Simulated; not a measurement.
## GdMg$_{3}$: all-electron results

```xyz
4
Lattice="0.0000 3.6550 3.6550 3.6550 0.0000 3.6550 3.6550 3.6550 0.0000" Properties=species:S:1:pos:R:3 pbc="T T T"
Gd    0.0000    0.0000    0.0000
Mg    3.6550    3.6550    3.6550
Mg    1.8275    1.8275    1.8275
Mg    5.4825    5.4825    5.4825
```

Atoms are numbered in the order listed.

The cell is COD entry 1523327, as deposited and not checked against the literature; nothing was relaxed.

Where the f shell is localised, expect the real compound to differ from this run without U.

The magnetic state is the one reached from the start moments; no search over orders was made, so it needn't be the ground state.

No spin–orbit coupling, which matters for the heavy atoms here.

Methods: DFT, PBE, all-electron LAPW, scalar-relativistic; DFT, PBE, PAW with the program's default frozen-core files, scalar-relativistic.

For LAPW: a Γ-centred 8×8×8 k mesh, Fermi–Dirac smearing of 0.08 eV, basis error target 1 meV/atom, spin-polarised from start moments Gd1 7 μB. PAW takes a cutoff of 420 eV at this cell. The runs share mesh, smearing and spin set-up. Values come from LAPW unless marked.

```json
{
  "Löwdin charges (with 1.26 e of the cell spilling out of the atomic basis, so their sizes and signs hang on that basis)": "Gd1 -1.40, Mg2 0.92, Mg3 0.87 e",
  "Moment of the cell": "7.13 μB",
  "Moments in the spheres": "Gd1 7.11, Mg2 -0.02, Mg3 0.00 μB",
  "Bader charges (from the PAW run)": "Gd1 +0.40, Mg2 +0.76, Mg3 -0.58 e",
  "Volume per atom": "24.41 Å³"
}
```

Question: Band gap: what does the calculation give?

Answer: none: bands cross the Fermi level, a metal.

Question: Give the computed value. Pressure at this cell.

Answer: 0.85 GPa.

Question: Predict this quantity. Density of states at the Fermi level (0.2 eV bin).

Answer: 2.77 states/eV per cell.

Timing: of two timed runs behind this (inputs of 4 atoms), the shorter needed 57 s of wall time and the longer 1.7 min, on one thread of Intel Xeon Platinum 8375C (Ice Lake). Launch command: `dft run input.yaml --threads 1 --pin off --max-ram 6144MiB --backend cpu --events-out ev --progress --plain --runs-dir out`. The hosts were shared with other jobs. The program was a development build.
